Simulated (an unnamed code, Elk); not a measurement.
Volume dependence in MoS$_{2}$ by APW+lo

```
Mo S
1.0
     1.58150    0.91308    6.12333
    -1.58150    0.91308    6.12333
     0.00000   -1.82616    6.12333
Mo S
1 2
Direct
  0.00000 0.00000 0.00000
  0.74840 0.74840 0.74840
  0.58490 0.58490 0.58490
```

Atoms are numbered in the order listed.

The cell comes from COD entry 9007661, which wasn't checked; take it as a given geometry.

All numbers below come from DFT, PBE, all-electron APW+lo, Dirac cores, scalar-relativistic bands (Elk 11.2.3 with local patches).

The runs use a Γ-centred 12×12×12 k mesh, Fermi–Dirac smearing of 0.0544 eV, R·Kmax = 8 on the mean sphere radius, lmax = 10, no spin polarisation; local orbitals for empty d or f shells were added to the species files; the unnamed code's LAPW agrees with Elk's plain run of this crystal within 0.15 eV in the gap (where the two part, Elk's levels and gaps are left out).

Sphere radii are held at Mo 2.22, S 1.88 bohr in all runs.

| run | gap on the k mesh (eV) | sphere charge Mo1 (e) | sphere charge S2 (e) | sphere charge S3 (e) |
| --- | --- | --- | --- | --- |
| V/V(cell) = 0.94 | 0.62 | 39.500 | 13.584 | 13.584 |
| V/V(cell) = 0.98 | 0.64 | 39.425 | 13.555 | 13.555 |
| V/V(cell) = 1 | 0.64 | 39.391 | 13.541 | 13.541 |
| V/V(cell) = 1.01 | 0.65 | 39.375 | 13.535 | 13.535 |
| V/V(cell) = 1.04 | 0.65 | 39.329 | 13.516 | 13.516 |

Wall time of the runs with 3 atoms in the input: unnamed code, 2.3 min. They ran on one thread of various Arm Neoverse and Intel Xeon processors. Each time covers all that its run computed. The hosts were shared, so the times are rough. The unnamed code was a development build.
